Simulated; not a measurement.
Computed with an electronic-structure code, DFT PBE, scalar-relativistic, plane waves, PAW. Settings: cutoff 420 eV, Γ-centred meshes no coarser than 0.19 Å⁻¹ for metals and 0.3 Å⁻¹ for insulators (2π included), Gaussian smearing.

All energies are static (0 K, no zero-point motion). Only the structures computed here compete, so a lower one can exist. The k mesh leaves about 4 meV/atom of noise in metals. Spin–orbit coupling is left out. No run is spin-polarised.

4 distinct structures were compared, and only named types are asked about.

Task: Which is lower for YIr2, the Cu2Sb or the cubic Laves (C15) structure, and by how much?

Result: The cubic Laves (C15) structure, by 443 meV/atom. It takes 18.1 Å³/atom against 19.2.

Task: Which is lower for YIr2, the AlB2 or the cubic Laves (C15) structure, and by how much?

Result: The cubic Laves (C15) structure, by 256 meV/atom. It takes 18.1 Å³/atom against 20.6.

Task: Which is lower for YIr2, the Cu2Sb or the AlB2 structure, and by how much?

Result: The AlB2 structure, by 187 meV/atom. It takes 20.6 Å³/atom against 19.2.

Timing: 6 of the runs behind this (PBE cell relaxation) took 12 to 87 s of wall time each (median 23 s), on 1 to 2 threads of Intel Xeon 6975P-C (Granite Rapids) or Intel Xeon at 2.5 GHz (Skylake/Cascade Lake). The hosts were shared with other jobs. The program was a development build.
